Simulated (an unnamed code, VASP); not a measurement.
# MgF2: VASP beside the unnamed code

Contents of INCAR:

```
PREC = Accurate ; ENCUT = 520
EDIFF = 1E-8 ; ISMEAR = -1
SIGMA = 0.02 ; LREAL = F
LASPH = T ; NELM = 100
ALGO = Normal ; ISIF = 2
LWAVE = F ; LCHARG = F
GGA = PE ; LEFG = T
NBANDS = 44
```

Contents of KPOINTS:

```
regular mesh
0
Gamma
  4 4 4
```

Contents of POSCAR:

```
MgF2
1.0
    4.7615000000      0.0000000000      0.0000000000
    0.0000000000      4.7615000000      0.0000000000
    0.0000000000      0.0000000000      4.7615000000
Mg F
4 8
Direct
    0.0000000000      0.0000000000      0.0000000000
    0.5000000000      0.0000000000      0.5000000000
    0.5000000000      0.5000000000      0.0000000000
    0.0000000000      0.5000000000      0.5000000000
    0.3451000000      0.3451000000      0.3451000000
    0.1549000000      0.6549000000      0.8451000000
    0.8451000000      0.1549000000      0.6549000000
    0.6549000000      0.8451000000      0.1549000000
    0.6549000000      0.6549000000      0.6549000000
    0.8451000000      0.3451000000      0.1549000000
    0.1549000000      0.8451000000      0.3451000000
    0.3451000000      0.1549000000      0.8451000000
```

Input for the unnamed code:

```yaml
crystal:
  lattice:
    - [4.7615, 0.0, 0.0]
    - [0.0, 4.7615, 0.0]
    - [0.0, 0.0, 4.7615]
  atoms:
    - { symbol: Mg, position: [0.0, 0.0, 0.0] }
    - { symbol: Mg, position: [0.5, 0.0, 0.5] }
    - { symbol: Mg, position: [0.5, 0.5, 0.0] }
    - { symbol: Mg, position: [0.0, 0.5, 0.5] }
    - { symbol: F, position: [0.3451, 0.3451, 0.3451] }
    - { symbol: F, position: [0.1549, 0.6549, 0.8451] }
    - { symbol: F, position: [0.8451, 0.1549, 0.6549] }
    - { symbol: F, position: [0.6549, 0.8451, 0.1549] }
    - { symbol: F, position: [0.6549, 0.6549, 0.6549] }
    - { symbol: F, position: [0.8451, 0.3451, 0.1549] }
    - { symbol: F, position: [0.1549, 0.8451, 0.3451] }
    - { symbol: F, position: [0.3451, 0.1549, 0.8451] }
kpoints:
  mp_grid: { grid: [4, 4, 4] }
scf:
  occupations: { method: fermi_dirac, width: 0.02 }
hamiltonian:
  xc: pbe
  pseudopotentials: { kind: paw }
output:
  forces: true
  stress: true
  populations: true
  efg: { quadrupole_moments_barn: { Mg: 0.1994 }, contact_densities: true }
```

Alike in both runs: task electric field gradients; functional PBE; k mesh 4 × 4 × 4; occupations fermi-dirac, width 0.02 eV; no spin polarisation.

|  | VASP | unnamed code |
| --- | --- | --- |
| version | VASP 6.6.1 | unnamed code |
| potentials or method | VASP PAW PBE potentials, release 64 (Mg, F) | plane-wave PAW, scalar-relativistic |
| plane-wave cutoff (eV) | 520 | 420 |
| valence electrons in the cell | 64 | 96 |

|  | VASP | unnamed code | unnamed code less VASP |
| --- | --- | --- | --- |
| gap on the k mesh at the Fermi level (eV) | 7.89 | 7.94 | +0.044 |
| pressure (GPa) | 20.9 | 21.9 | +0.95 |
| rms of the force components (eV/Å) | 0.006 | 0.004 | -0.0026 |
| Vzz of the field gradient on the site that differs most (V/Å²) | 12.2 | 15.0 | +2.79 |

Atom by atom the forces differ by 0.003 eV/Å (rms over components). The two sets of potentials don't hold the same shells in valence.

Caveats: so large a pressure means that the cell lies far from this level's equilibrium, or that cutoff or potentials fall short (VASP). Expect the measured gap to be larger: semilocal functionals such as PBE lack the derivative discontinuity.

Cost of the runs:

|  | VASP | unnamed code |
| --- | --- | --- |
| wall time | not given | 5.8 s |
| run on | 1 core | 1 thread |
| processor | Intel Xeon 6975P-C (Granite Rapids) | Arm Neoverse V1 |
| launch command | `mpirun -np 1 vasp_std > vasp.out` | `dft run input.yaml --threads 1 --pin off --max-ram 2560MiB --backend cpu --events-out ev --progress --plain --runs-dir out` |

Each run was timed once on a shared host, so it is rough. A time includes anything else that the run computed. The unnamed code was a development build.
